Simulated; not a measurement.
# YPt2Si2 (P4/nmm): the equilibrium volume, part 2 of 2

Aim: the volume at which the pressure of YPt2Si2 (P4/nmm) vanishes.

DFT PBEsol, scalar-relativistic, plane waves, PAW. Earlier steps stand in the parts before.

**3. Full relaxation**

The input, input.yaml:

```yaml
crystal:
  lattice:
    - [4.1446978576, 0.0, 0.0]
    - [0.0, 4.1446978576, 0.0]
    - [0.0, 0.0, 9.7415040321]
  atoms:
    - { symbol: "Y", position: [0.0, 0.5, 0.7449588416] }
    - { symbol: "Y", position: [0.5, 0.0, 0.2550411584] }
    - { symbol: Si, position: [0.0, 0.0, 0.5] }
    - { symbol: Si, position: [0.5, 0.5, 0.5] }
    - { symbol: Si, position: [0.0, 0.5, 0.1339512248] }
    - { symbol: Si, position: [0.5, 0.0, 0.8660487752] }
    - { symbol: Pt, position: [0.0, 0.0, 0.0] }
    - { symbol: Pt, position: [0.5, 0.5, 0.0] }
    - { symbol: Pt, position: [0.0, 0.5, 0.3766565644] }
    - { symbol: Pt, position: [0.5, 0.0, 0.6233434356] }
basis:
  ecutwfc: 420
kpoints:
  mp_grid: { grid: [8, 8, 4] }
hamiltonian:
  xc: pbesol
scf:
  occupations: { method: gaussian, width: 0.05 }
output:
  forces: true
  stress: true
  eigenvalues: true
relax:
  adjacent_minimum: "off"
  f_tol: 0.01
  max_steps: 50
  cell: { stress_tol: 0.1 }
```

Command:

```sh
$ dft run input.yaml --threads 8 --pin off --max-ram 14336MiB --backend cpu --events-out ev --progress --plain --runs-dir out
```

The program printed:

```text
Warning: RAYON_NUM_THREADS=8 ignored (pool sized by the plan → 8); use --threads N
Engine: dft, x86_64-unknown-linux-gnu
Pseudopotentials: kind: paw
Pseudopotential: Y, paw, valence charge 11, recommended cutoff 420 eV (normal), Y.paw
Pseudopotential: Si, paw, valence charge 4, recommended cutoff 420 eV (normal), Si.paw
Pseudopotential: Pt, paw, valence charge 18, recommended cutoff 420 eV (normal), Pt.paw
Functional definition: PBEsol
  exchange = pbesol_x
  correlation = pbesol_c
Crystal: 10 atoms, lattice volume = 167.345 Å³
Basis set: ecut = 420 eV, 3273 PW (Γ), exchange–correlation on 60×60×144 points (8 copies of the dense FFT grid, shifted against one another)
Bands: 66, of which v1, the nominal top of the filled ones, is band 55 counted from 1 (54 counted from 0)
Symmetry: 16 space group operations
Space group: P4/nmm (ITA 129), of the structure as read, at distance tolerance 5.5e-5 Å
k-points: 45 of 256
Non-local potential: Y, projectors of the file, l = 0: 3, l = 1: 2, l = 2: 2, l = 3: 1
Non-local potential: Si, projectors of the file, l = 0: 2, l = 1: 2, l = 2: 2
Non-local potential: Pt, projectors of the file, l = 0: 3, l = 1: 2, l = 2: 2, l = 3: 1
PAW form: soft (Blöchl's): semilocal exchange-correlation on the pseudo side does not see the compensation charge
PAW frozen core: Y, regenerated for the run's functional, and the local potential with it (the file was generated under x = pbe(κ = 0.804, μ = 0.2195149727645171), c = pbe(β = 0.06672455060314922))
PAW frozen core: Si, regenerated for the run's functional, and the local potential with it (the file was generated under x = pbe(κ = 0.804, μ = 0.2195149727645171), c = pbe(β = 0.06672455060314922))
PAW frozen core: Pt, regenerated for the run's functional, and the local potential with it (the file was generated under x = pbe(κ = 0.804, μ = 0.2195149727645171), c = pbe(β = 0.06672455060314922))
PAW one-centre angular grid: Y, 590 points (default); XC on 64 Gauss nodes
PAW one-centre angular grid: Si, 110 points (default); XC on 64 Gauss nodes
PAW one-centre angular grid: Pt, 590 points (default); XC on 64 Gauss nodes
Initial density: superposition of atomic densities (neutral atoms: chi_scale 0, normalization atom), corrected by the library's trained network
Initial wavefunctions: pseudopotential atomic-orbital guess
Functional: x = pbesol(κ = 0.804, μ = 0.12345679012345678), c = pbesol(β = 0.046)
SCF iter   1: F=—  HF=-59622.950881 eV  |F-HF|=—  |Δ(HF+E_count)|=         —  Δρ=5.03e-3  dr2=6.17e-2  ethr=1.77e-3  ⟨swp⟩=5.9  Hψ=10885  notcnv=0  defer=47
preconditioner: auto → Kerker (q_TF=auto, 2.544 Å⁻¹)  [metal: Δε(μ)=0.031 eV  Ē_g=10.259 eV  σ=0.050 eV  W_gap=0.32  n_scr=54 (ndim 8)  ℏωp=24.7 eV  f_vac=0.000  D(μ)=3.78/eV (n_scr^D=26)]
SCF iter   2: F=—  HF=-59622.945653 eV  |F-HF|=—  |Δ(HF+E_count)|=   5.23e-3  Δρ=2.56e-3  dr2=1.51e-2  ethr=5.61e-5  ⟨swp⟩=1.8  Hψ=3901  notcnv=0  defer=84
SCF iter   3: F=—  HF=-59622.943608 eV  |F-HF|=—  |Δ(HF+E_count)|=   2.05e-3  Δρ=7.25e-4  dr2=2.52e-3  ethr=1.37e-5  ⟨swp⟩=2.0  Hψ=3617  notcnv=0  defer=84
SCF iter   4: F=—  HF=-59622.943229 eV  |F-HF|=—  |Δ(HF+E_count)|=   3.79e-4  Δρ=2.09e-4  dr2=1.38e-4  ethr=2.29e-6  ⟨swp⟩=2.1  Hψ=3986  notcnv=0  defer=84
SCF iter   5: F=—  HF=-59622.943214 eV  |F-HF|=—  |Δ(HF+E_count)|=   1.56e-5  Δρ=8.70e-5  dr2=4.29e-5  ethr=1.26e-7  ⟨swp⟩=2.0  Hψ=3914  notcnv=0  defer=84
SCF iter   6: F=—  HF=-59622.943148 eV  |F-HF|=—  |Δ(HF+E_count)|=   6.53e-5  Δρ=2.41e-5  dr2=3.44e-6  ethr=3.90e-8  ⟨swp⟩=2.2  Hψ=3680  notcnv=0  defer=84
SCF iter   7: F=—  HF=-59622.943148 eV  |F-HF|=—  |Δ(HF+E_count)|=   5.57e-7  Δρ=5.96e-6  dr2=1.04e-7  ethr=3.13e-9  ⟨swp⟩=2.2  Hψ=4136  notcnv=0  defer=84
SCF iter   8: F=-59622.943148 eV  HF=-59622.943148 eV  |F-HF|=1.82e-8  |Δ(HF+E_count)|=   9.57e-9  Δρ=1.96e-6  dr2=2.04e-8  ethr=9.09e-11  ⟨swp⟩=9.5  Hψ=11331  notcnv=0
SCF 1 converged in 8 iterations: F = -59622.943148 eV  dr2 = 2.04e-8
relax step   1: F+E_penalty+E_count = -59622.94314784 eV  Δ(F+E_penalty+E_count) = +0.000e0 eV  max|allowed force component| = 1.434e-1 eV/Å  Δτ_max = 0.0000 Å  P = +1.697 GPa  Ω = 167.345 Å³  (8 SCF iters, dr2 threshold 1.00e-7 eV, accepted)
Crystal: 10 atoms, lattice volume = 169.491 Å³
Basis set: ecut = 420 eV, 3297 PW (Γ), exchange–correlation on 60×60×144 points (8 copies of the dense FFT grid, shifted against one another)
Initial density: handed on by an earlier stage of this run
Initial wavefunctions: those handed on with the density
iter 1 solved again at ethr=4.77e-5 eV; its pass at ethr=3.10e-3 eV (dr2=5.24e-2 eV) is discarded
SCF iter   1: F=—  HF=-59622.958025 eV  |F-HF|=—  |Δ(HF+E_count)|=         —  Δρ=2.98e-3  dr2=5.38e-2  ethr=4.77e-5  ⟨swp⟩=1.8  Hψ=11979  notcnv=0
preconditioner: auto → Kerker (q_TF=auto, 2.539 Å⁻¹)  [metal: Δε(μ)=0.023 eV  Ē_g=10.220 eV  σ=0.050 eV  W_gap=0.25  n_scr=54 (ndim 8)  ℏωp=24.5 eV  f_vac=0.000  D(μ)=4.81/eV (n_scr^D=38)]
SCF iter   2: F=—  HF=-59622.952206 eV  |F-HF|=—  |Δ(HF+E_count)|=   5.82e-3  Δρ=9.56e-4  dr2=4.26e-3  ethr=4.77e-5  ⟨swp⟩=1.2  Hψ=2987  notcnv=0
SCF iter   3: F=—  HF=-59622.951803 eV  |F-HF|=—  |Δ(HF+E_count)|=   4.03e-4  Δρ=5.04e-4  dr2=2.21e-3  ethr=3.88e-6  ⟨swp⟩=1.1  Hψ=2974  notcnv=0
SCF iter   4: F=—  HF=-59622.951526 eV  |F-HF|=—  |Δ(HF+E_count)|=   2.77e-4  Δρ=1.52e-4  dr2=2.12e-4  ethr=2.01e-6  ⟨swp⟩=1.9  Hψ=3082  notcnv=0
SCF iter   5: F=—  HF=-59622.951440 eV  |F-HF|=—  |Δ(HF+E_count)|=   8.66e-5  Δρ=8.71e-5  dr2=6.60e-5  ethr=1.93e-7  ⟨swp⟩=2.3  Hψ=4091  notcnv=0
SCF iter   6: F=-59622.951433 eV  HF=-59622.951434 eV  |F-HF|=6.57e-7  |Δ(HF+E_count)|=   5.63e-6  Δρ=1.71e-5  dr2=9.82e-7  ethr=9.09e-10  ⟨swp⟩=6.1  Hψ=13728  notcnv=0
SCF 2 converged in 6 iterations: F = -59622.951433 eV  dr2 = 9.82e-7
relax step   2: F+E_penalty+E_count = -59622.95143349 eV  Δ(F+E_penalty+E_count) = -8.286e-3 eV  max|allowed force component| = 4.496e-2 eV/Å  Δτ_max = 0.0043 Å  P = -0.602 GPa  Ω = 169.491 Å³  energy of the carried Pulay correction = -5.579e-4 eV  (6 SCF iters, dr2 threshold 1.00e-6 eV, accepted)
Crystal: 10 atoms, lattice volume = 168.874 Å³
iter 1 solved again at ethr=2.11e-6 eV; its pass at ethr=3.10e-3 eV (dr2=2.32e-3 eV) is discarded
SCF iter   1: F=—  HF=-59622.953786 eV  |F-HF|=—  |Δ(HF+E_count)|=         —  Δρ=8.89e-4  dr2=2.48e-3  ethr=2.11e-6  ⟨swp⟩=2.0  Hψ=11745  notcnv=0
preconditioner: auto → Kerker (q_TF=auto, 2.540 Å⁻¹)  [metal: Δε(μ)=0.012 eV  Ē_g=10.213 eV  σ=0.050 eV  W_gap=0.14  n_scr=54 (ndim 8)  ℏωp=24.6 eV  f_vac=0.000  D(μ)=3.89/eV (n_scr^D=26)]
SCF iter   2: F=—  HF=-59622.953361 eV  |F-HF|=—  |Δ(HF+E_count)|=   4.25e-4  Δρ=3.76e-4  dr2=6.15e-4  ethr=2.11e-6  ⟨swp⟩=2.0  Hψ=3925  notcnv=0
SCF iter   3: F=—  HF=-59622.953208 eV  |F-HF|=—  |Δ(HF+E_count)|=   1.52e-4  Δρ=1.77e-4  dr2=1.93e-4  ethr=5.59e-7  ⟨swp⟩=1.2  Hψ=2982  notcnv=0
SCF iter   4: F=—  HF=-59622.953168 eV  |F-HF|=—  |Δ(HF+E_count)|=   4.05e-5  Δρ=6.04e-5  dr2=3.01e-5  ethr=1.75e-7  ⟨swp⟩=2.1  Hψ=4243  notcnv=0
SCF iter   5: F=—  HF=-59622.953165 eV  |F-HF|=—  |Δ(HF+E_count)|=   3.00e-6  Δρ=2.26e-5  dr2=1.74e-6  ethr=2.73e-8  ⟨swp⟩=1.7  Hψ=3263  notcnv=0
SCF iter   6: F=-59622.953164 eV  HF=-59622.953165 eV  |F-HF|=8.74e-8  |Δ(HF+E_count)|=   2.51e-7  Δρ=8.70e-6  dr2=1.34e-7  ethr=9.08e-10  ⟨swp⟩=6.6  Hψ=12049  notcnv=0
SCF 3 converged in 6 iterations: F = -59622.953164 eV  dr2 = 1.34e-7
relax step   3: F+E_penalty+E_count = -59622.95316448 eV  Δ(F+E_penalty+E_count) = -1.731e-3 eV  max|allowed force component| = 2.527e-2 eV/Å  Δτ_max = 0.0040 Å  P = -0.016 GPa  Ω = 168.874 Å³  energy of the carried Pulay correction = -3.982e-4 eV  (6 SCF iters, dr2 threshold 9.99e-7 eV, accepted)
Crystal: 10 atoms, lattice volume = 168.844 Å³
iter 1 solved again at ethr=3.36e-8 eV; its pass at ethr=3.10e-3 eV (dr2=3.69e-5 eV) is discarded
SCF iter   1: F=—  HF=-59622.953280 eV  |F-HF|=—  |Δ(HF+E_count)|=         —  Δρ=9.37e-5  dr2=3.76e-5  ethr=3.36e-8  ⟨swp⟩=1.6  Hψ=9046  notcnv=0
preconditioner: auto → Kerker (q_TF=auto, 2.540 Å⁻¹)  [metal: Δε(μ)=0.014 eV  Ē_g=10.219 eV  σ=0.050 eV  W_gap=0.16  n_scr=54 (ndim 8)  ℏωp=24.6 eV  f_vac=0.000  D(μ)=3.97/eV (n_scr^D=26)]
SCF iter   2: F=—  HF=-59622.953207 eV  |F-HF|=—  |Δ(HF+E_count)|=   7.36e-5  Δρ=4.37e-5  dr2=6.21e-6  ethr=3.36e-8  ⟨swp⟩=1.0  Hψ=2972  notcnv=0
SCF iter   3: F=—  HF=-59622.953206 eV  |F-HF|=—  |Δ(HF+E_count)|=   7.41e-7  Δρ=1.65e-5  dr2=2.09e-6  ethr=5.64e-9  ⟨swp⟩=1.0  Hψ=2970  notcnv=0
SCF iter   4: F=—  HF=-59622.953206 eV  |F-HF|=—  |Δ(HF+E_count)|=   2.41e-7  Δρ=5.00e-6  dr2=1.87e-7  ethr=1.90e-9  ⟨swp⟩=1.8  Hψ=3059  notcnv=0
SCF iter   5: F=-59622.953206 eV  HF=-59622.953206 eV  |F-HF|=3.23e-8  |Δ(HF+E_count)|=   1.99e-8  Δρ=2.24e-6  dr2=3.53e-8  ethr=3.63e-11  ⟨swp⟩=4.7  Hψ=9970  notcnv=0
SCF 4 converged in 5 iterations: F = -59622.953206 eV  dr2 = 3.53e-8
relax step   4: F+E_penalty+E_count = -59622.95320576 eV  Δ(F+E_penalty+E_count) = -4.128e-5 eV  max|allowed force component| = 1.001e-2 eV/Å  Δτ_max = 0.0008 Å  P = +0.006 GPa  Ω = 168.844 Å³  energy of the carried Pulay correction = -3.905e-4 eV  (5 SCF iters, dr2 threshold 3.99e-8 eV, accepted)
Crystal: 10 atoms, lattice volume = 168.846 Å³
iter 1 solved again at ethr=1.48e-9 eV; its pass at ethr=3.10e-3 eV (dr2=1.63e-6 eV) is discarded
SCF iter   1: F=—  HF=-59622.953284 eV  |F-HF|=—  |Δ(HF+E_count)|=         —  Δρ=3.65e-5  dr2=1.69e-6  ethr=1.48e-9  ⟨swp⟩=2.2  Hψ=11358  notcnv=0
preconditioner: auto → Kerker (q_TF=auto, 2.540 Å⁻¹)  [metal: Δε(μ)=0.014 eV  Ē_g=10.219 eV  σ=0.050 eV  W_gap=0.15  n_scr=54 (ndim 8)  ℏωp=24.6 eV  f_vac=0.000  D(μ)=3.99/eV (n_scr^D=26)]
SCF iter   2: F=—  HF=-59622.953213 eV  |F-HF|=—  |Δ(HF+E_count)|=   7.06e-5  Δρ=1.98e-5  dr2=5.77e-7  ethr=1.48e-9  ⟨swp⟩=1.2  Hψ=2979  notcnv=0
SCF iter   3: F=—  HF=-59622.953213 eV  |F-HF|=—  |Δ(HF+E_count)|=   1.31e-7  Δρ=4.21e-6  dr2=9.00e-8  ethr=5.25e-10  ⟨swp⟩=2.4  Hψ=4222  notcnv=0
SCF iter   4: F=—  HF=-59622.953213 eV  |F-HF|=—  |Δ(HF+E_count)|=   1.14e-8  Δρ=1.34e-6  dr2=1.05e-8  ethr=8.18e-11  ⟨swp⟩=2.4  Hψ=4495  notcnv=0
SCF iter   5: F=-59622.953213 eV  HF=-59622.953213 eV  |F-HF|=2.18e-9  |Δ(HF+E_count)|=   1.34e-9  Δρ=6.24e-7  dr2=2.36e-9  ethr=5.69e-12  ⟨swp⟩=4.2  Hψ=9435  notcnv=0
SCF 5 converged in 5 iterations: F = -59622.953213 eV  dr2 = 2.36e-9
relax step   5: F+E_penalty+E_count = -59622.95321294 eV  Δ(F+E_penalty+E_count) = -7.185e-6 eV  max|allowed force component| = 9.586e-4 eV/Å  Δτ_max = 0.0004 Å  P = -0.000 GPa  Ω = 168.846 Å³  energy of the carried Pulay correction = -3.909e-4 eV  (5 SCF iters, dr2 threshold 6.26e-9 eV, accepted)
Initial wavefunctions: pseudopotential atomic-orbital guess (no wavefunctions were taken with the density)
iter 1 solved again at ethr=1.02e-6 eV; its pass at ethr=3.10e-3 eV (dr2=1.12e-3 eV) is discarded
SCF iter   1: F=—  HF=-59622.953692 eV  |F-HF|=—  |Δ(HF+E_count)|=         —  Δρ=4.06e-5  dr2=1.30e-7  ethr=1.02e-6  ⟨swp⟩=3.0  Hψ=18256  notcnv=0
eigensolver tolerance schedule: the retry pair's looser diagonalisation over-reported the residual by 8628.52 of it (diagonalisation noise at an unbounded share of the residual, at the tolerance the schedule requests for it); recorded, not acted on — ethr = c·dr2/N_el stays at c = 1.0e-1
preconditioner: auto → Kerker (q_TF=auto, 2.540 Å⁻¹)  [metal: Δε(μ)=0.014 eV  Ē_g=10.219 eV  σ=0.050 eV  W_gap=0.16  n_scr=54 (ndim 8)  ℏωp=24.6 eV  f_vac=0.000  D(μ)=3.99/eV (n_scr^D=26)]
SCF iter   2: F=—  HF=-59622.953626 eV  |F-HF|=—  |Δ(HF+E_count)|=   6.57e-5  Δρ=2.07e-5  dr2=3.25e-8  ethr=1.18e-10  ⟨swp⟩=2.6  Hψ=5569  notcnv=0
SCF iter   3: F=—  HF=-59622.953627 eV  |F-HF|=—  |Δ(HF+E_count)|=   3.50e-7  Δρ=2.07e-6  dr2=2.28e-9  ethr=2.95e-11  ⟨swp⟩=2.2  Hψ=4742  notcnv=0
SCF iter   4: F=-59622.953627 eV  HF=-59622.953627 eV  |F-HF|=6.55e-11  |Δ(HF+E_count)|=   2.60e-9  Δρ=2.53e-7  dr2=1.21e-10  ethr=1.00e-12  ⟨swp⟩=5.3  Hψ=10389  notcnv=0
SCF 6 converged in 4 iterations: F = -59622.953627 eV  dr2 = 1.21e-10
relax step   6: F+E_penalty+E_count = -59622.95362668 eV  Δ(F+E_penalty+E_count) = -4.137e-4 eV  max|allowed force component| = 9.420e-4 eV/Å  Δτ_max = 0.0000 Å  P = -0.000 GPa  Ω = 168.846 Å³  stress off target by 1.44e-3 GPa  SCF on the basis re-selected at this cell (its energy is not comparable with the rows above)  (4 SCF iters)
basis re-selected at this cell: Δ(F+E_penalty+E_count) = -4.137e-4 eV, ΔP = -0.000 GPa vs the last step (what re-selecting the basis moved, of the pressure what is left beyond the Pulay correction that the steps carried, after the strain that the cell walked since its last selection, with what the two solves' SCF thresholds leave and, on support functions, any second-order correction that the steps lacked; it is no measure of the basis error at this ecutwfc). This SCF's stress stands 1.44e-3 GPa from its target on what of the cell is left free (relax.cell.stress_tol is 1.00e-1 GPa) and its largest allowed force component is 9.42e-4 eV/Å (relax.f_tol is 1.00e-2 eV/Å): within both
SCF converged after 4 iterations
Free energy (F): -59622.953627 eV
Harris-Foulkes:  -59622.953627 eV  (|F-HF|=6.55e-11)
Internal energy: -59622.948636 eV  (E = F + TS)
E sigma→0 (E₀):  -59622.951131 eV
Entropy (-TS):   -0.004991 eV (-0.499 meV/atom)
Fermi energy:    15.866876 eV
--- Per-component energies (eV) ---
  E_band       = -1068.666654
  E_kinetic    = 3344.734967
  E_local      = -10150.234868  (includes V_loc(G=0)·N_el)
  E_nonlocal   = 1004.944238
  E_hartree    = 3914.273309
  E_xc         = -1617.714285
  E_vxc        = -1812.214491  (∫ρ·V_xc dr)
  E_paw        = -44807.187086  (= ΣΔE_a)
  E_vpaw       = -1284.444381  (= ΣTr[D̂ρ^β])
  E_aug_tail   = 0.000806  (compensation charges beyond the density's cutoff)
  E_ewald      = -11313.337428
  E_core_change = 1.571713  (= ΣΔE_core)
  E_smearing   = -0.004991  (= −TS)
  E_closure    = 0.000000  (closes the sum)
  Σ components = -59622.953627   (vs F -59622.953627, Δ=0.00e0)
--- Forces (eV/Å), atoms counted from 1 ---
  atom   1  Y     -0.00000000     0.00000000     0.00094203
  atom   2  Y      0.00000000    -0.00000000    -0.00094203
  atom   3  Si    -0.00000000     0.00000000    -0.00000000
  atom   4  Si     0.00000000     0.00000000     0.00000000
  atom   5  Si     0.00000000    -0.00000000     0.00090046
  atom   6  Si     0.00000000     0.00000000    -0.00090046
  atom   7  Pt     0.00000000    -0.00000000     0.00000000
  atom   8  Pt    -0.00000000     0.00000000    -0.00000000
  atom   9  Pt     0.00000000     0.00000000     0.00016116
  atom  10  Pt    -0.00000000     0.00000000    -0.00016116
  max |Σ_I F_I| component: 5.55e-17 eV/Å
--- Stress (GPa, compression-positive) ---
        0.000596       0.000000       0.000000
        0.000000       0.000596      -0.000000
        0.000000      -0.000000      -0.001436
  P = ⅓ Tr σ = -0.0001 GPa (-0.001 kbar)
--- Band table (eV; the first three rows and the last of 45) ---
  k-point 0: bands = ["-83.6078", "-83.6078", "-83.1946", "-83.1849", "-37.8467", "-37.8422", "-37.7984", "-37.7984", "-37.7955", "-37.7955", "-37.4822", "-37.4822", "-37.3573", "-37.3573", "-37.3546", "-37.3287", "-26.6421", "-26.6415", "-6.7858", "-6.7651", "-6.6398", "-6.6398", "-6.6391", "-6.6391", "3.7725", "4.9514", "6.3825", "8.0051", "8.6854", "9.3547", "9.4655", "9.4655", "9.6007", "9.9953", "10.0455", "10.1280", "10.1280", "11.1804", "11.3812", "11.4642", "11.4642", "11.8479", "12.1869", "12.1869", "12.1926", "12.8724", "13.3903", "13.5330", "14.4054", "14.4054", "14.8109", "14.8109", "14.9333", "16.2780", "16.6867", "17.0473", "17.3219", "17.4694", "17.4694", "17.5707", "18.2764", "18.2764", "18.9015", "18.9550", "19.0809", "20.0777"]
  k-point 1: bands = ["-83.6078", "-83.6078", "-83.1946", "-83.1849", "-37.8467", "-37.8421", "-37.7984", "-37.7984", "-37.7955", "-37.7955", "-37.4822", "-37.4822", "-37.3573", "-37.3573", "-37.3546", "-37.3287", "-26.6420", "-26.6416", "-6.7828", "-6.7682", "-6.6400", "-6.6400", "-6.6389", "-6.6389", "3.8235", "4.8210", "6.4983", "8.0078", "8.6650", "9.3502", "9.4399", "9.4399", "9.5944", "9.9791", "10.0461", "10.1921", "10.1921", "11.1770", "11.3691", "11.3691", "11.4569", "11.8512", "12.2280", "12.2643", "12.2643", "12.3206", "13.5327", "14.1462", "14.4184", "14.4184", "14.7096", "14.7096", "14.9333", "16.1794", "16.7678", "16.9341", "17.0197", "17.2550", "17.6006", "17.6006", "18.4980", "18.4980", "18.8709", "19.1110", "19.3278", "19.7405"]
  k-point 2: bands = ["-83.6078", "-83.6078", "-83.1946", "-83.1849", "-37.8467", "-37.8421", "-37.7984", "-37.7984", "-37.7955", "-37.7955", "-37.4822", "-37.4822", "-37.3573", "-37.3573", "-37.3546", "-37.3287", "-26.6419", "-26.6417", "-6.7763", "-6.7748", "-6.6401", "-6.6401", "-6.6388", "-6.6388", "3.8855", "4.6904", "6.6057", "8.0104", "8.6349", "9.3706", "9.4172", "9.4172", "9.5711", "9.9632", "10.0467", "10.2586", "10.2586", "11.1736", "11.2795", "11.2795", "11.6183", "11.8546", "11.9229", "12.2636", "12.3317", "12.3317", "13.5323", "14.4775", "14.4775", "14.5646", "14.5646", "14.8831", "14.9333", "16.0972", "16.1641", "16.8481", "16.9760", "17.1909", "17.7485", "17.7485", "18.8452", "18.8452", "18.8466", "19.1348", "19.5700", "19.5724"]
  k-point 44: bands = ["-83.6078", "-83.6078", "-83.1898", "-83.1898", "-37.8439", "-37.8439", "-37.8006", "-37.8006", "-37.7965", "-37.7965", "-37.4968", "-37.4968", "-37.3457", "-37.3457", "-37.3412", "-37.3412", "-26.6349", "-26.6349", "-6.7497", "-6.7497", "-6.7186", "-6.7186", "-6.7161", "-6.7161", "6.7102", "6.7102", "6.7282", "6.7282", "8.5693", "8.5693", "8.7695", "8.7695", "10.9912", "10.9912", "11.1627", "11.1627", "11.3667", "11.3667", "11.4047", "11.4047", "11.5062", "11.5062", "11.9665", "11.9665", "12.0885", "12.0885", "12.2943", "12.2943", "12.9676", "12.9676", "13.2845", "13.2845", "13.7944", "13.7944", "14.2778", "14.2778", "15.5241", "15.5241", "18.7611", "18.7611", "19.7222", "19.7222", "20.3223", "20.3223", "20.4419", "20.4419"]
--- Relaxed structure (5 steps of the walk, 5 accepted, 1 SCFs on fresh bases) ---
  F+E_penalty+E_count = -59622.95362668 eV   max|allowed force component| = 9.420e-4 eV/Å   (the final SCF, on the basis selected at the relaxed cell)
  cell:  # Å, volume = 168.8456 Å³
    - [4.148795133148085, 8.69121893329341e-34, -1.6296035499925143e-34]
    - [8.69121893329341e-34, 4.148795133148085, -7.061615383300896e-34]
    - [-4.681287088073583e-34, -1.6597290584988156e-33, 9.809474613613997]
  atoms:
    - { symbol: Y, position: [-7.068117303229892e-35, 0.5, 0.7457922025860371] }
    - { symbol: Y, position: [0.5, -5.490767099027415e-36, 0.25420779741396293] }
    - { symbol: Si, position: [5.4646292156313905e-34, -1.1571451324396574e-35, 0.5] }
    - { symbol: Si, position: [0.5, 0.5, 0.5] }
    - { symbol: Si, position: [3.8673136783480025e-34, 0.5, 0.13441137737544417] }
    - { symbol: Si, position: [0.5, 5.8537930229299756e-36, 0.8655886226245559] }
    - { symbol: Pt, position: [-1.1826295539851299e-33, -8.667243933175504e-36, -4.451888204995244e-21] }
    - { symbol: Pt, position: [0.5, 0.5, -4.451888204995412e-21] }
    - { symbol: Pt, position: [3.2283906973122957e-34, 0.5, 0.37574456071060874] }
    - { symbol: Pt, position: [0.5, 1.1662207805372273e-35, 0.6242554392893913] }
```

Wall time 8.3 s (8 threads of AMD EPYC 9R45 (Zen 5), shared host); peak memory 1.1 GiB.

How the relaxation went:

| step | energy from step 1 (meV/atom) | largest force component (eV/Å) | pressure (GPa) | volume (Å³/atom) |
| --- | --- | --- | --- | --- |
| 1 | 0.0 | 0.143 | 1.70 | 16.734 |
| 2 | -0.8 | 0.045 | -0.60 | 16.949 |
| 3 | -1.0 | 0.025 | -0.02 | 16.887 |
| 4 | -1.0 | 0.010 | 0.01 | 16.884 |
| 5 | -1.0 | 0.001 | 0.00 | 16.885 |
| 6 | -1.0 | 0.001 | 0.00 | 16.885 |

Step 1 is the start. Step 6 repeats the geometry before it on a plane-wave basis chosen anew for the final cell, which leaves the energy as it was.

This gives: volume 16.885 Å³/atom, pressure 0.00 GPa, a metal on this mesh.

**4. The cell, before and after**

The cell before and after:

| cell as typed | before | after | change |
| --- | --- | --- | --- |
| a (Å) | 4.145 | 4.149 | +0.1 % |
| b (Å) | 4.145 | 4.149 | +0.1 % |
| c (Å) | 9.742 | 9.809 | +0.7 % |
| volume (Å³/atom) | 16.734 | 16.885 | +0.9 % |
| shortest distance (Å) | 2.364 | 2.367 | +0.1 % |
| space group | P4/nmm | P4/nmm | same |

**5. Outcome**

What follows sums up all 2 parts. Changes of volume or cell count from the first structure of part 1.

| quantity | value |
| --- | --- |
| volume | 16.885 Å³/atom |
| pressure | 0.00 GPa |
| conventional cell | a = 4.149 Å, b = 4.149 Å, c = 9.809 Å, α = 90.00°, β = 90.00°, γ = 90.00° |
| gap on the mesh | none (metal) |

From the first run shown, the volume went from 16.73 to 16.88 Å³/atom (+0.9 %) in 2 runs, where the pressure is zero within 0.01 GPa. Spin–orbit coupling is left out, though the cell holds Pt; in elements this heavy it can shift levels and gaps by tenths of an eV.
